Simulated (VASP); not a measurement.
The system is InRh.

```xyz
2
Lattice="3.1960 0.0000 0.0000 0.0000 3.1960 0.0000 0.0000 0.0000 3.1960" Properties=species:S:1:pos:R:3 pbc="T T T"
In    1.5980    1.5980    1.5980
Rh    0.0000    0.0000    0.0000
```

| Property | Result |
| --- | --- |
| Program | VASP 6.6.1 |
| Task | single point |
| Functional | PBE |
| Potentials or basis | VASP PAW PBE potentials, release 64 (In_d, Rh_pv) |
| Cutoff | 520 eV |
| k mesh | 8 × 8 × 8 |
| Occupations | fermi-dirac, width 0.05 eV |
| Spin | no spin polarisation |

On this cell: pressure 6.5 GPa; largest force zero by symmetry; band gap on the k mesh none (metal or under the smearing width).

The same run follows on a disturbed copy (atoms moved at random, drawn with an rms of 0.05 Å):

```xyz
2
Lattice="3.1960 0.0000 0.0000 0.0000 3.1960 0.0000 0.0000 0.0000 3.1960" Properties=species:S:1:pos:R:3 pbc="T T T"
In    1.5309    1.5799    1.5495
Rh   -0.0105   -0.0420   -0.0174
```

Task: What changes?

Result: The energy (extrapolated to zero smearing) moves by +8.0 meV/atom; pressure 6.8 GPa; largest force 0.466 eV/Å; band gap on the k mesh none (metal or under the smearing width).

Forces on the atoms (eV/Å):
```
In   0.382 -0.163  0.212
Rh  -0.382  0.163 -0.212
```

Stress tensor (GPa, compression positive):
```
 6.69 -0.20  0.26
-0.20  6.90 -0.11
 0.26 -0.11  6.87
```

Of two timed runs behind this (PBE single point; inputs of 2 atoms), the shorter needed 12 s of wall time and the longer 65 s, on one MPI rank of Intel Xeon Platinum 8488C (Sapphire Rapids). Launch command: `mpirun -np 1 vasp_std > vasp.out`. The hosts were shared with other jobs, which can slow a run.
